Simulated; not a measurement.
NbRu:

```
Ru Nb
1.0
     2.32893   -1.63712    0.00000
     2.32893    1.63712    0.00000
    -0.01449    0.00000    4.23709
Ru Nb
1 1
Direct
  0.50000 0.50000 0.50000
  0.00000 0.00000 0.00000
```

The cell comes from a database or a generator and needn't be the stable form of this composition.

* Program: an electronic-structure code
* Task: single point
* Functional: PBEsol
* Potentials or basis: all-electron LAPW, scalar-relativistic
* Cutoff: 263 eV (chosen from the basis error)
* Basis error allowed: 0.001 eV/atom
* k mesh: 10 × 10 × 6
* Occupations: fermi-dirac, width 0.05 eV
* Spin: no spin polarisation

On this cell: pressure -10.2 GPa; largest force under 0.003 eV/Å; band gap on the k mesh none (metal or under the smearing width).

The same run follows on a disturbed copy (atoms moved at random, drawn with an rms of 0.05 Å):

```
Ru Nb
1.0
     2.32893   -1.63712    0.00000
     2.32893    1.63712    0.00000
    -0.01449    0.00000    4.23709
Ru Nb
1 1
Direct
  0.50748 0.51114 0.50781
  0.00556 0.99385 0.01102
```

What does the disturbed cell give?

The energy (extrapolated to zero smearing) moves by +2.4 meV/atom; pressure -10.2 GPa; largest force 0.189 eV/Å; band gap on the k mesh none (metal or under the smearing width).

Forces in eV/Å, atoms in the order of the input:
```
Ru  -0.128 -0.084  0.111
Nb   0.128  0.084 -0.111
```

Stress tensor (GPa, compression positive):
```
-10.40  -0.02   0.18
 -0.02  -9.83  -0.03
  0.18  -0.03 -10.24
```

The runs don't all hold the same shells in valence.

Of two timed runs behind this (PBEsol single point; inputs of 2 atoms), the shorter took 43 s of wall time and the longer 2.5 min, on one thread of AMD EPYC 7R43 (Zen 3). Launch command: `dft run input.yaml --threads 1 --pin off --max-ram 3072MiB --backend cpu --events-out ev --progress --plain --runs-dir out`. The hosts were shared with other jobs. The program was a development build.
